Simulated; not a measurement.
## ¹⁷O NMR of the central transition in PHPbO₄

Cell: a computed structure from the Materials Project (it need not be an observed phase), taken as it stands.

```cif
data_PHPbO4
_symmetry_space_group_name_H-M 'Pc'
_symmetry_Int_Tables_number 7
_cell_length_a 4.7895
_cell_length_b 6.6349
_cell_length_c 5.8530
_cell_angle_alpha 90.000
_cell_angle_beta 96.725
_cell_angle_gamma 90.000
loop_
_atom_site_label
_atom_site_type_symbol
_atom_site_symmetry_multiplicity
_atom_site_Wyckoff_symbol
_atom_site_fract_x
_atom_site_fract_y
_atom_site_fract_z
H H 2 a 0.5033 0.4883 0.0016
P P 2 a 0.4945 0.7894 0.7501
Pb Pb 2 a 0.9989 0.2016 0.7462
O7 O 2 a 0.3713 0.6501 0.9277
O8 O 2 a 0.6188 0.6538 0.5631
O11 O 2 a 0.2583 0.9217 0.6250
O12 O 2 a 0.7387 0.9166 0.8715
```

One atom of each set is listed.

Level of theory: DFT, r2SCAN, plane waves and PAW, scalar-relativistic, 500 eV cutoff, Γ-centred 5×3×4 k-points, Fermi–Dirac smearing 0.02 eV.

¹⁷O has I = 5/2 and Q = -25.58 mb (Pyykkö 2018); at 21.1 T its Larmor frequency is ν₀ = 121.8 MHz. Only the quadrupole interaction is simulated: positions count from each site's isotropic chemical shift, and J coupling is left out, as are shift anisotropy and dipolar coupling, which fast spinning averages.

Task: Give C_Q, η, the quadrupolar product P_Q = |C_Q|(1 + η²/3)^½, the second-order isotropic shift and the breadth of the pattern (fast magic-angle spinning) for each O site.

Result: 

```csv
site,first shell,C_Q (MHz),η,P_Q (MHz),δ_QIS (ppm),breadth (kHz)
O7,"1 H at 1.29 Å, 1 P at 1.56 Å, angle 120°; also 1 Pb at 2.90 Å",-5.75,0.41,5.91,-14.1,3.98
O8,"1 H at 1.13 Å, 1 P at 1.59 Å, angle 119°; also 1 Pb at 2.91 Å",-6.29,0.64,6.71,-18.2,5.12
O11,1 P at 1.55 Å; also 2 Pb at 2.39–2.55 Å,-5.78,0.64,6.16,-15.3,4.32
O12,1 P at 1.55 Å; also 2 Pb at 2.43–2.52 Å,-5.77,0.62,6.13,-15.2,4.28
```

δ_QIS = −(ν_Q²/30ν₀²)[I(I+1) − 3/4](1 + η²/3) × 10⁶ ppm with ν_Q = 3|C_Q|/[2I(2I−1)]; it falls as 1/B₀² in ppm, and the breadth as 1/B₀ in kHz.

At O11 and O12 V_zz points along its bond to P (within 3°) in each case. At O7 V_zz points along the longer of its two bonds, to P (within 9°).

The largest force is 0.6 eV/Å, so the atoms aren't at the calculated equilibrium and relaxing them would move these values.

The run behind this (14 atoms in its input) took 93 s of wall time on one thread of Intel Xeon Platinum 8375C (Ice Lake). Launch command: `dft run input.yaml --threads 1 --pin off --max-ram 2560MiB --backend cpu --events-out ev --progress --plain --runs-dir out`. The host was shared, so the time is rough. The program was a development build.
